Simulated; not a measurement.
**TaRu: one input, then a changed one**

The cell is the one relaxed in the Materials Project (mp-12110); entries there can be hypothetical.

First run: DFT, PBE, all-electron LAPW, scalar-relativistic.

Command: `dft run input.yaml --threads 1 --pin off --max-ram 2048MiB --backend cpu --events-out ev --progress --plain --runs-dir out` The run took 2.2 min on 1 thread of Arm Neoverse N1, with other jobs on the host, peak memory 0.44 GiB.

```yaml
crystal:
  lattice:
    - [3.178842, 0.0, 0.0]
    - [0.0, 3.178842, 0.0]
    - [0.0, 0.0, 3.178842]
  atoms:
    - { symbol: Ta, position: [0.5, 0.5, 0.5] }
    - { symbol: Ru, position: [0.0, 0.0, 0.0] }
kpoints:
  mp_grid: { grid: [10, 10, 10] }
scf:
  occupations: { method: fermi_dirac, width: 0.05 }
hamiltonian:
  xc: pbe
  pseudopotentials: { kind: all_electron, lapw: { basis_error: 0.001 } }
output:
  forces: true
  stress: true
relax:
  f_tol: 0.005
  max_steps: 80
  cell: {}
```

Result: converged; relaxed volume 15.994 Å³/atom; 28 SCF iterations in all.

Spin polarisation is left out, and whether a magnetic state lies lower isn't shown here.

No spin–orbit coupling, which matters for the heavy atoms here.

The input is then changed:

```diff
@@ -8,5 +8,5 @@
     - { symbol: Ru, position: [0.0, 0.0, 0.0] }
 kpoints:
-  mp_grid: { grid: [10, 10, 10] }
+  mp_grid: { grid: [10, 10, 10], shift: [0.5, 0.5, 0.5] }
 scf:
   occupations: { method: fermi_dirac, width: 0.05 }
```

Problem. What does the second run give?

Solution. It converged; energy at zero smearing +1.1 meV/atom from the first run; relaxed volume 15.989 Å³/atom; 28 SCF iterations in all.
